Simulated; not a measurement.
SiOs under pressure

The calculation used an electronic-structure code, DFT PBE, scalar-relativistic, plane waves, PAW. Run with 420 eV cutoff, 14×14×14 k-mesh, Gaussian smearing of 0.10 eV, no spin polarisation.

The relaxed crystal:

```yaml
crystal:
  lattice:
    - [2.95858, 0.00000, 0.00000]
    - [0.00000, 2.95858, 0.00000]
    - [0.00000, 0.00000, 2.95858]
  atoms:
    - { symbol: Si, position: [0.50000, 0.50000, 0.50000] }
    - { symbol: Os, position: [0.00000, 0.00000, 0.00000] }
```

Cell and atoms are relaxed at each pressure within the symmetry of the start, at zero temperature, so transitions that lower the symmetry aren't seen. The k-mesh given is that at zero pressure and may differ at others. a, b and c are the lengths of the cell vectors above.

Spin–orbit coupling is left out, which can shift energies with elements as heavy as these.

| P (GPa) | V (Å³/atom) | V/V0 | a (Å) | b (Å) | c (Å) |
| --- | --- | --- | --- | --- | --- |
| -2 | 13.04 | 1.007 | 2.966 | 2.966 | 2.966 |
| 0 | 12.95 | 1.000 | 2.959 | 2.959 | 2.959 |
| 2 | 12.86 | 0.993 | 2.952 | 2.952 | 2.952 |
| 5 | 12.73 | 0.983 | 2.942 | 2.942 | 2.942 |
| 10 | 12.54 | 0.968 | 2.927 | 2.927 | 2.927 |
| 20 | 12.19 | 0.941 | 2.899 | 2.899 | 2.899 |
| 40 | 11.62 | 0.897 | 2.854 | 2.854 | 2.854 |

What bulk modulus and pressure derivative fit these points?

A third-order Birch–Murnaghan fit gives B0 = 285 GPa and B0' = 4.8.

Timing: 7 of the runs behind this (inputs of 2 atoms) took 3 to 7.1 s of wall time each (median 5.5 s), on one thread (processor not recorded). Of these: PBE cell relaxation, 7.1 s. Launch command: `dft run input.yaml --threads 1 --pin off --max-ram 1331MiB --backend cpu --events-out ev --progress --plain --runs-dir out`. The program was a development build.
